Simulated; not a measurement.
CsBr under changes of volume

One of the cells (40.468 Å³/atom); the others are scaled copies at fixed shape and fractional positions:

```
Cs Br
1.0
     4.32562    0.00000    0.00000
     0.00000    4.32562    0.00000
     0.00000    0.00000    4.32562
Cs Br
1 1
Direct
  0.00000 0.00000 0.00000
  0.50000 0.50000 0.50000
```

The cell comes from a database or a generator and needn't be the stable form of this composition.

| Property | Result |
| --- | --- |
| Program | unnamed code |
| Functional | LDA |
| Potentials or basis | all-electron LAPW, scalar-relativistic |
| Cutoff | 100 eV (chosen from the basis error) |
| Basis error allowed | 0.001 eV/atom |
| k mesh | 6 × 6 × 6 |
| Occupations | fermi-dirac, width 0.05 eV |
| Spin | no spin polarisation |

| volume (Å³/atom) | energy over the lowest point (meV/atom) | pressure (GPa) | gap on the mesh (eV) |
| --- | --- | --- | --- |
| 38.040 | 0.00 | -1.2 | 4.26 |
| 38.850 | 6.95 | -1.5 | 4.18 |
| 39.659 | 15.24 | -1.8 | 4.11 |
| 40.468 | 24.68 | -2.0 | 4.03 |
| 41.278 | ? | ? | ? |
| 42.087 | 46.38 | -2.3 | 3.88 |
| 42.896 | 58.38 | -2.4 | 3.81 |

Question: What does the run at 41.278 Å³/atom give?

Answer: Energy over the lowest point 35.11 meV/atom; pressure -2.2 GPa; gap on the mesh 3.95 eV.

Worked out: A Birch-Murnaghan fit of order 3 (a polynomial in V^(-2/3)) to the other rows has no minimum within the range. It gives 35.11 meV/atom at 41.278 Å³/atom, against the run's 35.11, and -dE/dV = -2.2 GPa, against -2.2. A straight line through the other rows of the gap, of slope -3.76 eV per unit of ln V, gives 3.95 eV, against the run's 3.95.

Energies are extrapolated to zero smearing.

Caveats: spin-orbit coupling is left out, which moves the levels of the heavy elements.

Run times: 7 timed runs behind this (LDA single point; inputs of 2 atoms) took 4.2 to 5 s of wall time each (median 4.2 s), on one thread of Arm Neoverse V1. Launch command: `dft run input.yaml --threads 1 --pin off --max-ram 3072MiB --backend cpu --events-out ev --progress --plain --runs-dir out`. The hosts were shared, so the times are rough. The program was a development build.
